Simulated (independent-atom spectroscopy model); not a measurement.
RbBe₂F₅: photoelectron survey

Material: RbBe₂F₅, density 2.879 g/cm³ (from a cell in the Crystallography Open Database). Simulated without chemical shifts from Dirac-Slater cross sections, dipole angular factors and TPP-2M paths; analyser transmission is flat. The TPP-2M gap parameter is set to 0, which shortens the paths if the solid is an insulator. Listed are full shells bound by more than 14 eV, with kinetic energy above 150 eV and area above 1 % of the strongest (a doublet is listed only if both partners pass the cuts on binding and kinetic energy, and then whole if its stronger partner passes 1 %); Auger lines and the 2s levels of N, O and F are left out, and shallow levels are bands in real solids.

Conditions: photon energy 1486.7 eV, 54.7° between source and analyser.

| binding energy (eV) | assignment | relative intensity |
| --- | --- | --- |
| 15.3 | Rb 4p3/2 | 3.0 |
| 16.3 | Rb 4p1/2 | 1.5 |
| 30.5 | Rb 4s | 1.8 |
| 111.5 | Be 1s | 2.7 |
| 112.0 | Rb 3d5/2 | 17.0 |
| 113.0 | Rb 3d3/2 | 11.7 |
| 239.1 | Rb 3p3/2 | 25.6 |
| 248.7 | Rb 3p1/2 | 13.1 |
| 326.7 | Rb 3s | 10.8 |
| 685.4 | F 1s | 100.0 |

Q: How do the shares of the listed intensity compare with the atomic fractions?

A: F: 53.4 % of the intensity, 62.5 % of the atoms; Rb: 45.1 % of the intensity, 12.5 % of the atoms; Be: 1.4 % of the intensity, 25.0 % of the atoms. Subshell cross sections and mean free paths differ from peak to peak.
